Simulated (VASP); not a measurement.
The system is TiOs.

```xyz
2
Lattice="3.0800 0.0000 0.0000 0.0000 3.0800 0.0000 0.0000 0.0000 3.0800" Properties=species:S:1:pos:R:3 pbc="T T T"
Os    0.0000    0.0000    0.0000
Ti    1.5400    1.5400    1.5400
```

```yaml
Program: VASP 6.6.1
Task: relaxation of cell and atoms
Functional: PBE
Potentials_or_basis: VASP PAW PBE potentials, release 54 (Os, Ti_sv)
Cutoff: 600 eV
k_mesh: 9 × 9 × 9
Occupations: fermi-dirac, width 0.05 eV
Spin: no spin polarisation
```

At the start: pressure 3.4 GPa; volume 14.61 Å³/atom.

Problem. How do energy, volume and symmetry change on relaxing?

Solution. Over 4 steps the energy falls by 2.2 meV/atom and the volume is 14.80 Å³/atom (+1.3 %); space group Pm-3m (No. 221, to 0.05 Å).

The path:
```csv
step,energy change (eV),largest force (eV/Å),pressure (GPa),volume (Å³)
1,0.0000,0.0000,3.41,29.22
2,0.0168,0.0000,-7.12,30.55
3,-0.0044,0.0000,-0.27,29.63
4,-0.0044,0.0000,0.14,29.60
```

Final structure:
```xyz
2
Lattice="3.0933 0.0000 0.0000 0.0000 3.0933 0.0000 0.0000 0.0000 3.0933" Properties=species:S:1:pos:R:3 pbc="T T T"
Os    0.0000    0.0000    0.0000
Ti    1.5467    1.5467    1.5467
```

The PBE cell relaxation behind this (2 atoms in its input) took 93 s on one MPI rank of AMD EPYC 7R13 (Zen 3). Command: `mpirun -np 1 vasp_std > vasp.out`. The host was shared with other jobs, which can slow a run.
